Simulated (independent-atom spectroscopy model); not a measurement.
## NaLuS₂: microprobe k-ratios

Material: NaLuS₂, density 5.018 g/cm³ (from a cell in the Crystallography Open Database). k-ratios are calculated against notional pure-element standards by Monte Carlo with 8000 tracks; absorption is included, secondary fluorescence is not, and H to Be give no line.

Beam 20 keV at normal incidence, take-off angle 40°.

| line | mass share (%) | k-ratio | k / mass fraction | escaping fraction | mean depth (nm) |
| --- | --- | --- | --- | --- | --- |
| Na Kα | 8.8 | 0.0552 | 0.63 | 0.40 | 590 |
| Lu Lα | 66.8 | 0.591 | 0.89 | 0.95 | 420 |
| S Kα | 24.5 | 0.150 | 0.61 | 0.46 | 550 |

Run: 0.80 s of CPU time on 1 thread of Intel(R) Xeon(R) Processor @ 2.60GHz (shared host), peak memory 0.87 GiB. The time includes the standards where they had not yet been cached.
